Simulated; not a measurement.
## Deforming InSb

```
CELL_PARAMETERS angstrom
2.91900 0.00000 0.00000
0.00000 5.61800 0.00000
0.00000 0.00000 3.06600
ATOMIC_POSITIONS crystal
In 0.00000 0.00000 0.00000
Sb 0.00000 0.50000 0.75000
```

Atoms are numbered in the order listed.

The cell comes from COD entry 1540804, which wasn't checked; take it as a given geometry. Its inner coordinates are ideal values, not refined ones.

No spin–orbit coupling, which matters for the heavy atoms here.

Computed with DFT, PBE, all-electron LAPW, scalar-relativistic.

Numerical set-up: a Γ-centred 14×7×13 k mesh, Fermi–Dirac smearing of 0.08 eV, basis error target 1 meV/atom, no spin polarisation.

The unchanged cell is at 9.92 GPa.

In a metal, stresses and small energies carry noise from the k mesh.

x, y and z are the Cartesian axes of the cell as listed; fractional coordinates follow a strain, and an engineering shear is twice the off-diagonal strain component.

Question: One change gave: energy change -9 meV/atom; stress change (xx, yy, zz, yz, xz, xy) -1.24, -1.12, 1.94, 0.00, 0.00, 0.00 GPa, compression positive; change of the force on Sb2 (0.000, 0.000, 0.054) eV/Å. Which change was it?
A. equal xy, yz and zx engineering shear strains of -2 %
B. atom 1 (In) moved by (0.0000, 0.0000, 0.0800) Å
C. z strained by -1.5 % at fixed volume

Answer: C. For equal xy, yz and zx engineering shear strains of -2 %: energy change under 1 meV/atom; stress change (xx, yy, zz, yz, xz, xy) -0.03, 0.02, 0.03, 0.24, -0.21, 0.26 GPa, compression positive; change of the force on In1 (-0.005, 0.082, 0.000) eV/Å. For atom 1 (In) moved by (0.0000, 0.0000, 0.0800) Å: energy change -9 meV/atom; stress change (xx, yy, zz, yz, xz, xy) -0.25, -0.99, 0.39, 0.00, 0.00, 0.00 GPa, compression positive; change of the force on In1 (0.000, 0.000, -0.012) eV/Å.

Run times: 4 timed runs behind this (inputs of 2 atoms) needed 2.2 to 6.3 min of wall time each, on one thread of Arm Neoverse V1 (where recorded). Launch command of the longest: `dft run input.yaml --threads 1 --pin off --max-ram 2048MiB --backend cpu --events-out ev --progress --plain --runs-dir out`. Some hosts were shared, so the times are rough. The program was a development build.
